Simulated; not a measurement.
# Field gradients at the nuclei in Nb2O5

The cell is an entry of the Crystallography Open Database (COD), its atoms then relaxed with PBE in this cell.

Space group C2/c (No. 15); a = 12.7300, b = 4.8800, c = 5.5600 Å, β = 105.05°.

| site | Wyckoff | site symmetry | x | y | z |
| --- | --- | --- | --- | --- | --- |
| Nb | 8f | 1 | 0.6396 | 0.2586 | 0.2479 |
| O5 | 8f | 1 | 0.3922 | 0.9437 | 0.0334 |
| O9 | 8f | 1 | 0.7943 | 0.0723 | 0.3718 |
| O13 | 4e | 2 | 0.5000 | 0.4029 | 0.2500 |

One atom of each set is listed; the run and its k-mesh use a cell of 14 atoms with edges of 6.82, 6.82, 5.56 Å.

All values are calculated (DFT, PBE, plane waves and PAW, scalar-relativistic, 420 eV cutoff, Γ-centred 5×5×5 k-points, Fermi–Dirac smearing 0.02 eV), not measured.

Conventions: |V_zz| ≥ |V_yy| ≥ |V_xx|, η = (V_xx − V_yy)/V_zz, C_Q = eQV_zz/h. ν_Q = 3|C_Q|/[2I(2I − 1)].

Nb-93: I = 9/2, Q = -320.0 mb; O-17: I = 5/2, Q = -25.58 mb. Quadrupole moments are those of Pyykkö's year-2017 table.

(1) What field gradients does the calculation give at each kind of site?

Results:

(1) 

```csv
site,atoms,first shell,C_Q (MHz),η,ν_Q (MHz)
Nb,4,6 O at 1.80–2.22 Å,-47.9,0.47,2.00
O5,4,"2 Nb at 1.80–2.06 Å, angle 152°",-0.770,0.59,0.115
O9,4,3 Nb at 1.95–2.22 Å,2.09,0.31,0.313
O13,2,"2 Nb at 1.91 Å, angle 137°",1.32,0.87,0.198
```

At this cell the PBE pressure is 5 GPa, so with PBE the cell would grow if it were relaxed. Without spin–orbit coupling (the program notes it for Nb) the gradients can shift by some per cent, and by up to a factor of two, as the program warns.

Timing: the run behind this (14 atoms in its input) took 21 s on 4 threads of Intel Xeon Platinum 8488C (Sapphire Rapids), with a peak memory of 0.9 GiB. Launch command: `dft run input.yaml --threads 4 --pin off --max-ram 8192MiB --backend cpu --events-out ev --progress --plain --runs-dir out`. The host was shared, so the time is rough. The program was a development build.
